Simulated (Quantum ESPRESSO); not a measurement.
# MnNi3 (Pm-3m) in Quantum ESPRESSO: notebook, part 2 of 3

Quantum ESPRESSO 7.5. The steps go on from the part before.

### Step 4. Projected density of states, PBEsol, collinear spin, antiferromagnetic start

The input, pw.in:

```
&CONTROL
  calculation = 'scf'
  prefix = 'pwscf'
  outdir = './tmp'
  pseudo_dir = './pseudo'
  tprnfor = .true.
  tstress = .true.
  disk_io = 'low'
/
&SYSTEM
  ibrav = 0
  nat = 4
  ntyp = 3
  ecutwfc = 45
  ecutrho = 360
  nbnd = 49
  occupations = 'smearing'
  smearing = 'fd'
  degauss = 0.00367493
  nspin = 2
  starting_magnetization(1) = 0.0556
  starting_magnetization(2) = -0.0556
  starting_magnetization(3) = -0.2667
/
&ELECTRONS
  conv_thr = 8d-10
  electron_maxstep = 120
  mixing_beta = 0.3
/
ATOMIC_SPECIES
Ni1   58.6934 ni_pbesol_v1.4.uspp.F.UPF
Ni2   58.6934 ni_pbesol_v1.4.uspp.F.UPF
Mn    54.9380 mn_pbesol_v1.5.uspp.F.UPF
CELL_PARAMETERS angstrom
   3.5930000000    0.0000000000    0.0000000000
   0.0000000000    3.5930000000    0.0000000000
   0.0000000000    0.0000000000    3.5930000000
ATOMIC_POSITIONS angstrom
Ni1    1.7965000000    1.7965000000    0.0000000000
Ni2    1.7965000000    0.0000000000    1.7965000000
Ni1    0.0000000000    1.7965000000    1.7965000000
Mn     0.0000000000    0.0000000000    0.0000000000
K_POINTS automatic
3 3 3 0 0 0
```

The input, nscf.in:

```
&CONTROL
  calculation = 'nscf'
  prefix = 'pwscf'
  outdir = './tmp'
  pseudo_dir = './pseudo'
  disk_io = 'low'
/
&SYSTEM
  ibrav = 0
  nat = 4
  ntyp = 3
  ecutwfc = 45
  ecutrho = 360
  nbnd = 49
  occupations = 'tetrahedra_opt'
  nspin = 2
  starting_magnetization(1) = 0.0556
  starting_magnetization(2) = -0.0556
  starting_magnetization(3) = -0.2667
/
&ELECTRONS
  conv_thr = 1d-08
  electron_maxstep = 120
  mixing_beta = 0.3
  startingwfc = 'random'
/
ATOMIC_SPECIES
Ni1   58.6934 ni_pbesol_v1.4.uspp.F.UPF
Ni2   58.6934 ni_pbesol_v1.4.uspp.F.UPF
Mn    54.9380 mn_pbesol_v1.5.uspp.F.UPF
CELL_PARAMETERS angstrom
   3.5930000000    0.0000000000    0.0000000000
   0.0000000000    3.5930000000    0.0000000000
   0.0000000000    0.0000000000    3.5930000000
ATOMIC_POSITIONS angstrom
Ni1    1.7965000000    1.7965000000    0.0000000000
Ni2    1.7965000000    0.0000000000    1.7965000000
Ni1    0.0000000000    1.7965000000    1.7965000000
Mn     0.0000000000    0.0000000000    0.0000000000
K_POINTS automatic
5 5 5 0 0 0
```

The input, projwfc.in:

```
&PROJWFC
  prefix = 'pwscf'
  outdir = './tmp'
  filpdos = 'p'
  Emin = 2
  Emax = 27
  DeltaE = 0.05
/
```

Potentials or basis: GBRV 1.5 PBEsol.

Started as:

```console
$ OMP_NUM_THREADS=1 mpirun -n 2 pw.x -nk 2 -in pw.in > pw.out
$ OMP_NUM_THREADS=1 mpirun -n 2 pw.x -nk 2 -in nscf.in > nscf.out
$ OMP_NUM_THREADS=1 mpirun -n 1 projwfc.x -in projwfc.in > projwfc.out
```

pw.out:

```text
This program is part of the open-source Quantum ESPRESSO suite
     for quantum simulation of materials; please cite
[... 6 lines left out ...]
     using ibrav=0 with symmetry is DISCOURAGED, use correct ibrav instead

     K-points division:     npool     =       2
     Subspace diagonalization in iterative solution of the eigenvalue problem:
     a serial algorithm will be used

     G-vector sticks info
     --------------------
     sticks:   dense  smooth     PW     G-vecs:    dense   smooth      PW
     Sum        1313     665    193                36137    12893    2007

     Using Slab Decomposition

     bravais-lattice index     =            0
     lattice parameter (alat)  =       6.7898  a.u.
[... 494 lines left out ...]
   -46.9163 -46.8997 -46.8829 -46.8681 -46.8406 -32.3745 -32.3738 -32.3698
    10.6967  12.7977  12.8486  13.3679  13.5082  13.5306  13.6363  14.0484
    14.2431  14.2882  14.4420  14.7420  15.1493  15.2946  15.5149  15.7612
    15.8076  15.8696  16.0747  16.2398  16.3082  17.9401  18.4348  21.5516
    24.1801  26.9715  28.4970  28.6081  29.2257  29.8937  32.4850  32.8097
    33.1699

     the Fermi energy is    16.7321 ev

!    total energy              =   -1240.37256304 Ry
     estimated scf accuracy    <          2.6E-10 Ry
     smearing contrib. (-TS)   =      -0.00226286 Ry
     internal energy E=F+TS    =   -1240.37030018 Ry

     The total energy is F=E-TS. E is the sum of the following terms:
     one-electron contribution =    -686.41135939 Ry
     hartree contribution      =     383.84834070 Ry
     xc contribution           =    -131.83904494 Ry
     ewald contribution        =    -805.96823655 Ry

     total magnetization       =    -4.75 Bohr mag/cell
     absolute magnetization    =     5.22 Bohr mag/cell

     convergence has been achieved in  25 iterations

     Forces acting on atoms (cartesian axes, Ry/au):

     atom    1 type  1   force =     0.00000000    0.00000000    0.00000000
     atom    2 type  2   force =     0.00000000    0.00000000    0.00000000
     atom    3 type  1   force =     0.00000000    0.00000000    0.00000000
     atom    4 type  3   force =     0.00000000    0.00000000    0.00000000

     Total force =     0.000000     Total SCF correction =     0.000000

     Computing stress (Cartesian axis) and pressure

          total   stress  (Ry/bohr**3)                   (kbar)     P=     -145.32
  -0.00098789   0.00000000   0.00000000         -145.32        0.00        0.00
   0.00000000  -0.00098790   0.00000000            0.00     -145.32        0.00
   0.00000000   0.00000000  -0.00098789            0.00        0.00     -145.32

=------------------------------------------------------------------------------=
   JOB DONE.
=------------------------------------------------------------------------------=
```

projwfc.out:

```text
This program is part of the open-source Quantum ESPRESSO suite
     for quantum simulation of materials; please cite
         "P. Giannozzi et al., J. Phys.:Condens. Matter 21 395502 (2009);
         "P. Giannozzi et al., J. Phys.:Condens. Matter 29 465901 (2017);
         "P. Giannozzi et al., J. Chem. Phys. 152 154105 (2020);
[... 122 lines left out ...]
                 polarization =  -3.3876, s = -0.0181, p =  0.0041, d = -3.3736,
     Spilling Parameter:   0.0018

=------------------------------------------------------------------------------=
   JOB DONE.
=------------------------------------------------------------------------------=
```

What came out:

```
Free energy                                           : -16876.1285 eV
Pressure                                              : -14.5 GPa
Band gap on the k mesh                                : none (metal or under the smearing width)
Net moment                                            : -4.75 μB per cell
Absolute moment                                       : 5.22 μB per cell
Site moments                                          : Ni -0.58; Mn -3.07 μB
Valence electrons inside the program's atomic spheres : Ni 16.80; Mn 13.34
Loewdin charges                                       : Ni +0.10, +0.09; Mn -0.16 e
```

States per cell in windows of 1 eV (zero at the Fermi level; states under -8 eV left out):
| from (eV) | up | down | Mn#4 d wfc4 | Ni2#2 d wfc3 | Ni1#1 d wfc3 | Ni1#3 d wfc3 | Ni1#1 p wfc5 | Ni1#3 p wfc5 |
| --- | --- | --- | --- | --- | --- | --- | --- | --- |
| -8.0 | 0.13 | 0.14 | 0.00 | 0.00 | 0.00 | 0.00 | 0.02 | 0.02 |
| -7.0 | 0.28 | 0.31 | 0.01 | 0.01 | 0.01 | 0.01 | 0.05 | 0.05 |
| -6.0 | 0.33 | 0.38 | 0.03 | 0.02 | 0.02 | 0.02 | 0.06 | 0.06 |
| -5.0 | 0.58 | 1.54 | 0.40 | 0.22 | 0.22 | 0.22 | 0.13 | 0.13 |
| -4.0 | 1.93 | 3.44 | 0.96 | 1.06 | 1.06 | 1.06 | 0.20 | 0.20 |
| -3.0 | 3.39 | 5.09 | 1.18 | 2.09 | 2.09 | 2.09 | 0.23 | 0.23 |
| -2.0 | 4.73 | 4.81 | 1.19 | 2.56 | 2.52 | 2.52 | 0.18 | 0.18 |
| -1.0 | 4.00 | 5.57 | 1.78 | 2.45 | 2.47 | 2.47 | 0.10 | 0.10 |
| 0.0 | 1.13 | 0.66 | 0.19 | 0.44 | 0.44 | 0.44 | 0.06 | 0.06 |
| 1.0 | 3.93 | 0.56 | 2.27 | 0.53 | 0.53 | 0.53 | 0.14 | 0.14 |
| 2.0 | 1.16 | 0.50 | 0.87 | 0.10 | 0.10 | 0.10 | 0.11 | 0.11 |
| 3.0 | 0.62 | 0.59 | 0.35 | 0.07 | 0.08 | 0.08 | 0.15 | 0.15 |
| 4.0 | 0.78 | 0.35 | 0.26 | 0.06 | 0.06 | 0.06 | 0.16 | 0.16 |
| 5.0 | 0.36 | 0.26 | 0.09 | 0.03 | 0.03 | 0.03 | 0.10 | 0.10 |
| 6.0 | 0.29 | 0.51 | 0.07 | 0.03 | 0.03 | 0.03 | 0.10 | 0.10 |
| 7.0 | 0.58 | 0.57 | 0.10 | 0.04 | 0.04 | 0.04 | 0.15 | 0.15 |

Caveat: the k mesh is coarse (spacing up to 0.58 Å⁻¹), so the values aren't converged.

### Step 5. Projected density of states, PBEsol, collinear spin, ferrimagnetic start

Edit pw.in of step 4 so:

```diff
@@ -21,4 +21,4 @@
   starting_magnetization(1) = 0.0556
-  starting_magnetization(2) = -0.0556
-  starting_magnetization(3) = -0.2667
+  starting_magnetization(2) = -0.0278
+  starting_magnetization(3) = -0.1333
 /
```

Edit nscf.in of step 4 so:

```diff
@@ -17,4 +17,4 @@
   starting_magnetization(1) = 0.0556
-  starting_magnetization(2) = -0.0556
-  starting_magnetization(3) = -0.2667
+  starting_magnetization(2) = -0.0278
+  starting_magnetization(3) = -0.1333
 /
```

projwfc.in is that of step 4.

Potentials or basis: GBRV 1.5 PBEsol.

Started as:

```console
$ OMP_NUM_THREADS=1 mpirun -n 2 pw.x -nk 2 -in pw.in > pw.out
$ OMP_NUM_THREADS=1 mpirun -n 2 pw.x -nk 2 -in nscf.in > nscf.out
$ OMP_NUM_THREADS=1 mpirun -n 1 projwfc.x -in projwfc.in > projwfc.out
```

pw.out:

```text
This program is part of the open-source Quantum ESPRESSO suite
     for quantum simulation of materials; please cite
[... 6 lines left out ...]
     using ibrav=0 with symmetry is DISCOURAGED, use correct ibrav instead

     K-points division:     npool     =       2
     Subspace diagonalization in iterative solution of the eigenvalue problem:
     a serial algorithm will be used

     G-vector sticks info
     --------------------
     sticks:   dense  smooth     PW     G-vecs:    dense   smooth      PW
     Sum        1313     665    193                36137    12893    2007

     Using Slab Decomposition

     bravais-lattice index     =            0
     lattice parameter (alat)  =       6.7898  a.u.
     unit-cell volume          =     313.0172 (a.u.)^3
     number of atoms/cell      =            4
     number of atomic types    =            3
     number of electrons       =        69.00
     number of Kohn-Sham states=           49
     kinetic-energy cutoff     =      45.0000  Ry
     charge density cutoff     =     360.0000  Ry
     scf convergence threshold =      8.0E-10
     mixing beta               =       0.3000
     number of iterations used =            8  plain     mixing
     Exchange-correlation= SLA  PW   PSX  PSC
                           (   1   4  10   8   0   0   0)

[... 418 lines left out ...]
    10.8578  13.2725  13.4227  14.0997  14.1983  14.2902  14.5152  14.8010
    14.8949  15.2806  15.3814  15.7410  15.9565  15.9894  16.2195  16.5772
    16.6882  18.0712  18.1138  18.1567  18.3327  19.0131  20.1744  22.3787
    24.7794  27.4292  29.0362  29.0534  29.4702  30.4916  33.0066  33.1008
    33.6479

 ------ SPIN DOWN ----------

          k = 0.0000 0.0000 0.0000 (  1575 PWs)   bands (ev):

   -86.3987 -86.3735 -86.3734 -63.5196 -46.9678 -46.9678 -46.9678 -46.9100
   -46.9100 -46.9100 -46.8437 -46.8437 -46.8436 -32.3690 -32.3690 -32.3690
     8.1480  12.0866  12.0866  12.6325  12.8127  12.8127  12.8127  14.6106
    14.6106  14.6106  15.6930  15.6930  16.1998  16.3929  16.3930  16.3930
    16.5432  16.5433  16.8852  16.8852  16.8852  19.2101  19.2101  19.2101
    25.7060  25.7060  26.2135  30.5074  30.5074  30.5074  31.4880  31.4880
    31.4880
[... 43 lines left out ...]
   -86.3889 -86.3798 -86.3768 -63.5193 -46.9617 -46.9368 -46.9361 -46.9261
   -46.9164 -46.8997 -46.8829 -46.8681 -46.8406 -32.3745 -32.3738 -32.3697
    10.6967  12.7977  12.8486  13.3679  13.5082  13.5306  13.6363  14.0484
    14.2431  14.2882  14.4420  14.7420  15.1493  15.2946  15.5149  15.7612
    15.8076  15.8696  16.0747  16.2398  16.3082  17.9401  18.4348  21.5516
    24.1801  26.9715  28.4970  28.6081  29.2257  29.8937  32.4850  32.8097
    33.1699

     the Fermi energy is    16.7322 ev

!    total energy              =   -1240.37256304 Ry
     estimated scf accuracy    <          5.6E-10 Ry
     smearing contrib. (-TS)   =      -0.00226293 Ry
     internal energy E=F+TS    =   -1240.37030011 Ry

     The total energy is F=E-TS. E is the sum of the following terms:
     one-electron contribution =    -686.41105208 Ry
     hartree contribution      =     383.84800251 Ry
     xc contribution           =    -131.83901399 Ry
     ewald contribution        =    -805.96823655 Ry

     total magnetization       =    -4.75 Bohr mag/cell
     absolute magnetization    =     5.22 Bohr mag/cell

     convergence has been achieved in  25 iterations

     Forces acting on atoms (cartesian axes, Ry/au):

     atom    1 type  1   force =     0.00000000    0.00000000    0.00000000
     atom    2 type  2   force =     0.00000000    0.00000000    0.00000000
     atom    3 type  1   force =     0.00000000    0.00000000    0.00000000
     atom    4 type  3   force =     0.00000000    0.00000000    0.00000000

     Total force =     0.000000     Total SCF correction =     0.000000

     Computing stress (Cartesian axis) and pressure

          total   stress  (Ry/bohr**3)                   (kbar)     P=     -145.58
  -0.00098962   0.00000000   0.00000000         -145.58        0.00        0.00
   0.00000000  -0.00098962   0.00000000            0.00     -145.58        0.00
   0.00000000   0.00000000  -0.00098962            0.00        0.00     -145.58

=------------------------------------------------------------------------------=
   JOB DONE.
=------------------------------------------------------------------------------=
```

nscf.out:

```text
This program is part of the open-source Quantum ESPRESSO suite
     for quantum simulation of materials; please cite
         "P. Giannozzi et al., J. Phys.:Condens. Matter 21 395502 (2009);
         "P. Giannozzi et al., J. Phys.:Condens. Matter 29 465901 (2017);
         "P. Giannozzi et al., J. Chem. Phys. 152 154105 (2020);
     in publications or presentations arising from this work. More details at

[... 508 lines left out ...]
    23.1941  24.9724  25.2137  27.3384  31.3679  33.0117  33.5235  35.4155
    35.4321

     the Fermi energy is    16.7803 ev
     (compare with:    16.7322 eV, computed in scf)

=------------------------------------------------------------------------------=
   JOB DONE.
=------------------------------------------------------------------------------=
```

projwfc.out:

```text
This program is part of the open-source Quantum ESPRESSO suite
     for quantum simulation of materials; please cite
         "P. Giannozzi et al., J. Phys.:Condens. Matter 21 395502 (2009);
         "P. Giannozzi et al., J. Phys.:Condens. Matter 29 465901 (2017);
         "P. Giannozzi et al., J. Chem. Phys. 152 154105 (2020);
[... 122 lines left out ...]
                 polarization =  -3.3876, s = -0.0181, p =  0.0041, d = -3.3736,
     Spilling Parameter:   0.0018

=------------------------------------------------------------------------------=
   JOB DONE.
=------------------------------------------------------------------------------=
```

What came out:

| Item | Value |
| --- | --- |
| Free energy | -16876.1285 eV |
| Pressure | -14.6 GPa |
| Band gap on the k mesh | none (metal or under the smearing width) |
| Net moment | -4.75 μB per cell |
| Absolute moment | 5.22 μB per cell |
| Site moments | Ni -0.58; Mn -3.07 μB |
| Valence electrons inside the program's atomic spheres | Ni 16.80; Mn 13.34 |
| Loewdin charges | Ni +0.10, +0.09; Mn -0.16 e |

Levels at points of the mesh, in eV from the Fermi level:
Spin up:
```csv
k point,band 29,band 30,band 31,band 32,band 33,band 34,band 35,band 36
"(0.00, 0.00, 0.00)",0.25,0.52,0.52,0.52,1.97,1.97,2.44,2.44
```
Spin down:
```csv
k point,band 34,band 35,band 36,band 37,band 38,band 39,band 40,band 41
"(0.00, 0.00, 0.00)",-0.19,0.15,0.15,0.15,2.48,2.48,2.48,8.97
```

States per cell in windows of 1 eV (zero at the Fermi level; states under -8 eV left out):
| from (eV) | up | down | Mn#4 d wfc4 | Ni2#2 d wfc3 | Ni1#1 d wfc3 | Ni1#3 d wfc3 | Ni2#2 p wfc5 | Ni1#1 p wfc5 |
| --- | --- | --- | --- | --- | --- | --- | --- | --- |
| -8.0 | 0.13 | 0.14 | 0.00 | 0.00 | 0.00 | 0.00 | 0.02 | 0.02 |
| -7.0 | 0.28 | 0.31 | 0.01 | 0.01 | 0.01 | 0.01 | 0.05 | 0.05 |
| -6.0 | 0.33 | 0.38 | 0.03 | 0.02 | 0.02 | 0.02 | 0.06 | 0.06 |
| -5.0 | 0.58 | 1.54 | 0.40 | 0.22 | 0.22 | 0.22 | 0.13 | 0.13 |
| -4.0 | 1.94 | 3.44 | 0.96 | 1.06 | 1.06 | 1.06 | 0.20 | 0.20 |
| -3.0 | 3.39 | 5.08 | 1.18 | 2.09 | 2.09 | 2.09 | 0.23 | 0.23 |
| -2.0 | 4.73 | 4.81 | 1.19 | 2.56 | 2.52 | 2.52 | 0.17 | 0.18 |
| -1.0 | 4.00 | 5.56 | 1.78 | 2.45 | 2.47 | 2.47 | 0.09 | 0.10 |
| 0.0 | 1.13 | 0.66 | 0.19 | 0.44 | 0.44 | 0.44 | 0.06 | 0.05 |
| 1.0 | 3.93 | 0.56 | 2.27 | 0.53 | 0.53 | 0.53 | 0.13 | 0.14 |
| 2.0 | 1.16 | 0.50 | 0.87 | 0.10 | 0.10 | 0.10 | 0.11 | 0.11 |
| 3.0 | 0.62 | 0.59 | 0.35 | 0.07 | 0.08 | 0.08 | 0.16 | 0.15 |
| 4.0 | 0.78 | 0.35 | 0.26 | 0.06 | 0.06 | 0.06 | 0.17 | 0.16 |
| 5.0 | 0.36 | 0.26 | 0.09 | 0.03 | 0.03 | 0.03 | 0.10 | 0.10 |
| 6.0 | 0.29 | 0.51 | 0.07 | 0.03 | 0.03 | 0.03 | 0.10 | 0.10 |
| 7.0 | 0.58 | 0.57 | 0.10 | 0.04 | 0.04 | 0.04 | 0.15 | 0.15 |

Caveat: the k mesh is coarse (spacing up to 0.58 Å⁻¹), so the values aren't converged.

(Part 2 of 3 ends here.)
